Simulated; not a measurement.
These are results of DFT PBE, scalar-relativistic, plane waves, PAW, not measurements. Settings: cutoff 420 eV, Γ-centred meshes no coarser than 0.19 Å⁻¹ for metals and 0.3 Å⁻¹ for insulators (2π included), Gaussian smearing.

These are static lattice energies at zero pressure. Larger cells and other orderings weren't all tried, so the list isn't exhaustive. The k mesh leaves about 4 meV/atom of noise in metals. No run is spin-polarised.

4 distinct structures were compared, and only named types are asked about.

Which is lower for BrF₃, the Cu3Au (L1_2) or the TiAl3 (D0_22) structure, and by how much?

The TiAl3 (D0_22) structure, by 16 meV/atom. It takes 11.4 Å³/atom against 11.2.

Which is lower for BrF₃, the ReO3 or the TiAl3 (D0_22) structure, and by how much?

The ReO3 structure, by 676 meV/atom. It takes 19.5 Å³/atom against 11.4.

Which is lower for BrF₃, the ReO3 or the Cu3Au (L1_2) structure, and by how much?

The ReO3 structure, by 692 meV/atom. It takes 19.5 Å³/atom against 11.2.

Wall times, where recorded: PBE cell relaxation (7 runs, 4 to 8 atoms), 9.9 to 83 s each; PBE relaxation (2 atoms), 25 s. They ran on one thread of various Arm Neoverse and Intel Xeon processors (where recorded). This isn't a like-for-like benchmark. Some hosts were shared, and the program was a development build.
